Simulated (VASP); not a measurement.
The system is Sb7Mo3.

```
CELL_PARAMETERS angstrom
-4.81041 4.81041 4.81041
4.81041 -4.81041 4.81041
4.81041 4.81041 -4.81041
ATOMIC_POSITIONS crystal
Sb 0.75000 0.25000 0.50000
Sb 0.50000 0.25000 0.75000
Sb 0.50000 0.75000 0.25000
Sb 0.25000 0.50000 0.75000
Sb 0.75000 0.50000 0.25000
Sb 0.25000 0.75000 0.50000
Sb 0.32103 0.32103 0.32103
Sb 0.00000 0.00000 0.32103
Sb 0.32103 0.00000 0.00000
Sb 0.00000 0.32103 0.00000
Sb 0.67897 0.00000 0.00000
Sb 0.00000 0.67897 0.00000
Sb 0.00000 0.00000 0.67897
Sb 0.67897 0.67897 0.67897
Mo 0.34151 0.34151 0.00000
Mo 0.00000 0.34151 0.34151
Mo 0.00000 0.65849 0.65849
Mo 0.65849 0.00000 0.65849
Mo 0.34151 0.00000 0.34151
Mo 0.65849 0.65849 0.00000
```

The cell is a database's computed one.

| Item | Value |
| --- | --- |
| Program | VASP 6.6.1 |
| Task | relaxation of cell and atoms |
| Functional | PBE |
| Dispersion | D3(BJ) |
| Potentials or basis | VASP PAW PBE potentials, release 64 (Sb, Mo_sv) |
| Cutoff | 600 eV |
| k mesh | 6 × 6 × 6 |
| Occupations | methfessel-paxton, width 0.1 eV |
| Spin | no spin polarisation |

At the start: pressure -3.0 GPa; volume 22.26 Å³/atom.

Q: Where does the relaxation end?

A: Over 11 steps the energy falls by 6.0 meV/atom and the volume is 21.67 Å³/atom (-2.7 %); space group Im-3m (No. 229, to 0.05 Å).

The path:
| step | energy change (eV) | largest force (eV/Å) | pressure (GPa) | volume (Å³) |
| --- | --- | --- | --- | --- |
| 1 | 0.0000 | 0.0760 | -2.99 | 445.25 |
| 2 | 0.0854 | 0.2516 | 4.55 | 419.03 |
| 3 | -0.1123 | 0.1507 | 0.02 | 433.69 |
| 4 | -0.1123 | 0.1520 | 0.07 | 433.46 |
| 5 | -0.1182 | 0.0576 | 0.07 | 433.25 |
| 6 | -0.1190 | 0.0269 | 0.07 | 433.14 |
| 7 | -0.1190 | 0.0026 | -0.10 | 433.69 |
| 8 | -0.1191 | 0.0126 | -0.02 | 433.42 |
| 9 | -0.1191 | 0.0113 | -0.02 | 433.45 |
| 10 | -0.1191 | 0.0104 | -0.03 | 433.47 |
| 11 | -0.1191 | 0.0040 | 0.00 | 433.34 |

Final structure:
```
Sb Mo
1.0
    -4.76713    4.76713    4.76713
     4.76713   -4.76713    4.76713
     4.76713    4.76713   -4.76713
Sb Mo
14 6
Direct
  0.75000 0.25000 0.50000
  0.50000 0.25000 0.75000
  0.50000 0.75000 0.25000
  0.25000 0.50000 0.75000
  0.75000 0.50000 0.25000
  0.25000 0.75000 0.50000
  0.32250 0.32250 0.32250
  0.00000 0.00000 0.32250
  0.32250 0.00000 0.00000
  0.00000 0.32250 0.00000
  0.67750 0.00000 0.00000
  0.00000 0.67750 0.00000
  0.00000 0.00000 0.67750
  0.67750 0.67750 0.67750
  0.34189 0.34189 0.00000
  0.00000 0.34189 0.34189
  0.00000 0.65811 0.65811
  0.65811 0.00000 0.65811
  0.34189 0.00000 0.34189
  0.65811 0.65811 0.00000
```

Caveat: pairwise dispersion overbinds metals, which lowers pressure and volume.

Time and hardware: the PBE+D3(BJ) cell relaxation behind this (20 atoms in its input) took 17 min of wall time on 8 MPI ranks of AMD EPYC 9R45 (Zen 5). The command was `mpirun -np 8 vasp_std > vasp.out`. The host was shared with other jobs.
